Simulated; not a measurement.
**A run on C that went wrong**

Intended: C, PBE, plane waves and PAW. The input:

```yaml
crystal:
  lattice:
    - [0.6498547406, -1.1255921927, 0.0]
    - [0.6498547406, 1.1255921927, 0.0]
    - [0.0, 0.0, 3.7959283134]
  atoms:
    - { symbol: C, position: [0.08337946, 0.91662054, 0.7531376] }
    - { symbol: C, position: [0.58337946, 0.41662054, 0.2468624] }
    - { symbol: C, position: [0.91662054, 0.08337946, 0.2468624] }
    - { symbol: C, position: [0.41662054, 0.58337946, 0.7531376] }
basis:
  ecutwfc: 420
kpoints:
  mp_grid: { grid: [18, 18, 6] }
hamiltonian:
  xc: pbe
scf:
  occupations: { method: gaussian, width: 0.1 }
  max_iter: 53
output:
  forces: true
  stress: true
  eigenvalues: true
```

Command:

```bash
dft run input.yaml --threads 1 --pin off --max-ram 2560MiB --backend cpu --events-out ev --progress --plain --runs-dir out
```

Output, shortened (HF is the Harris–Foulkes energy, dr2 the density residual in eV):

```text
Pseudopotential: C, paw, valence charge 4, recommended cutoff 420 eV (normal)
Crystal: 4 atoms, lattice volume = 5.553 Å³
Basis set: ecut = 420 eV, 109 PW (Γ), exchange–correlation on 18×18×54 points (8 copies of the dense FFT grid, shifted against one another)
Bands: 12, of which v1, the nominal top of the filled ones, is band 8 counted from 1 (7 counted from 0)
Symmetry: 8 space group operations
Space group: Cmme (ITA 67), of the structure as read, at distance tolerance 1.8e-5 Å
k-points: 364 of 1944
Initial density: superposition of atomic densities, corrected by the library's trained network
SCF iter   1: HF=-10821.844444 eV  Δρ=1.79e1  dr2=1.13e4
SCF iter   2: HF=-978.405430 eV  Δρ=4.53e0  dr2=6.14e2
SCF iter   3: HF=-804.733623 eV  Δρ=1.73e0  dr2=1.21e2
SCF iter   4: HF=-745.657059 eV  Δρ=5.58e-1  dr2=1.34e1
   ...
SCF iter   8: HF=-739.521871 eV  Δρ=6.25e-4  dr2=4.40e-6
SCF iter   9: HF=-739.521870 eV  Δρ=2.80e-4  dr2=2.54e-6
SCF iter  10: F=-739.521870 eV  HF=-739.521870 eV  Δρ=2.03e-5  dr2=4.17e-9
SCF 1 converged in 10 iterations: F = -739.521870 eV  dr2 = 4.17e-9
SCF converged after 10 iterations
Free energy (F): -739.521870 eV
E sigma→0 (E₀):  -739.520913 eV
Entropy (-TS):   -0.001913 eV (-0.478 meV/atom)
Fermi energy:    51.867266 eV
--- Forces (eV/Å), atoms counted from 1 ---
  atom   1  C     -0.00000000    -0.54281370    -0.73222965
  atom   2  C     -0.00000000    -0.54281370     0.73222965
  atom   3  C      0.00000000     0.54281370     0.73222965
  atom   4  C      0.00000000     0.54281370    -0.73222965
--- Stress (GPa, compression-positive) ---
    15554.744731       0.000000      -0.000000
        0.000000   15602.359794      -0.000000
       -0.000000      -0.000000     910.726900
  P = ⅓ Tr σ = 10689.2771 GPa (106892.771 kbar)
```

Task: Which fault does the input hold?
A. A cutoff meant in rydberg typed as eV
B. A functional's name that the program doesn't know
C. Lattice vectors converted from bohr twice
D. A smearing wider than the gap allows
E. An atom listed twice

Result: C. Every length is 0.529 of its true value, so the cell is crushed to 15 % of its volume. The cure is the vectors in angstrom.

The change to the input (which also takes the iteration limit of the reference run):

```diff
 crystal:
   lattice:
-    - [0.6498547406, -1.1255921927, 0.0]
-    - [0.6498547406, 1.1255921927, 0.0]
-    - [0.0, 0.0, 3.7959283134]
+    - [1.22804797, -2.12706182, 0.0]
+    - [1.22804797, 2.12706182, 0.0]
+    - [0.0, 0.0, 7.17326776]
 scf:
-  max_iter: 53
```

The mended run converges, with a pressure of 3.75 GPa, a largest force of 0.026 eV/Å, a gap on the mesh of 0.02 eV. The faulty run's energy lay 66.06 eV per atom higher.

The mended run took 9.6 s on 1 thread of Intel(R) Xeon(R) Platinum 8259CL CPU @ 2.50GHz (Skylake/Cascade Lake), with other jobs on the host, peak memory 0.46 GiB.

This form isn't the element's structure at ambient conditions.